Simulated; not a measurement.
## S₂O₅F₂: Field gradients at the nuclei

The cell is a computed structure from the Materials Project (it need not be an observed phase).

Space group P-42_1c (No. 114); a = 7.4942, c = 9.2495 Å.

```
site  Wyckoff  site symmetry       x       y       z
   S       8e              1  0.5784  0.1739  0.6358
  O9       8e              1  0.5249  0.7908  0.5124
 O10       8e              1  0.3858  0.7046  0.7470
 O17       4d            2..  0.5000  0.0000  0.2183
   F       8e              1  0.5934  0.2576  0.0846
```

One atom of each set is listed.

Computed with an electronic-structure code: DFT, PBEsol, plane waves and PAW, scalar-relativistic, 420 eV cutoff, Γ-centred 3×3×3 k-points, Fermi–Dirac smearing 0.02 eV.

V_zz is the principal component of the electric field gradient with the largest magnitude, η = (V_xx − V_yy)/V_zz and C_Q = eQV_zz/h.

³³S: I = 3/2, Q = -69.40 mb; 17O: I = 5/2, Q = -25.58 mb. Quadrupole moments are those of Pyykkö's year-2017 table.

(1) Which values are expected at the nuclei?

Answers

(1) 

```tsv
site	atoms	first shell	V_xx, V_yy, V_zz (10²¹ V/m²)	η	C_Q (MHz)
S	8	3 O at 1.40–1.62 Å, 1 F at 1.55 Å	3.48, 7.14, -10.62	0.34	17.8
O9	8	1 S at 1.40 Å	-4.73, -6.03, 10.77	0.12	-6.66
O10	8	1 S at 1.40 Å	-4.32, -6.33, 10.65	0.19	-6.59
O17	4	2 S at 1.62 Å, angle 124°	-3.10, -13.77, 16.88	0.63	-10.4
F	8	1 S at 1.55 Å	-10.73, -13.12, 23.9	0.10	–
```

At O9, O10 and F V_zz points along its bond to S (within 2°) in each case. At O17 V_zz runs parallel to the line that joins its two neighbours (within 2°).

F has no stable isotope with a ground-state quadrupole moment in the table, so no C_Q is given.

At this cell the principal stresses reach 6 GPa in size with PBEsol, which can matter for small gradients. The largest force is 1.1 eV/Å, so the atoms aren't at the calculated equilibrium and relaxing them would move these values.

Cost: the run behind this (36 atoms in its input) took 82 s on one thread of Arm Neoverse V2. The command was `dft run input.yaml --threads 1 --pin off --max-ram 2560MiB --backend cpu --events-out ev --progress --plain --runs-dir out`. The host was shared, so the time is rough. The program was a development build.
